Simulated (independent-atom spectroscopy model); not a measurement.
# Li₂TiO₃: electron backscattering and penetration

Material: Li₂TiO₃, density 3.464 g/cm³ (from a DFT-relaxed cell). Simulated by single-scattering Monte Carlo in a thick homogeneous target (6000 tracks per energy, so values carry statistical noise): Dirac partial-wave elastic cross sections of free atoms and continuous slowing down by the Joy-Luo formula, without straggling or secondary electrons. Tracks are followed down to 3 % of the beam energy or 100 eV, whichever is larger.

Beam tilt 0° from the normal.

```
beam (keV)  backscatter coefficient  mean exit energy / beam energy  depth holding 99 % of tracks (nm)  median deposition depth (nm)  radius holding 90 % of exits (nm)
         3                     0.15                            0.63                                110                            39                                 59
         5                     0.15                            0.60                                240                            92                                140
        25                     0.13                            0.60                               3700                          1500                               2300
```

Run: 1.0 s of CPU time on 1 thread of Intel(R) Xeon(R) Processor @ 2.60GHz (shared host), peak memory 0.87 GiB.
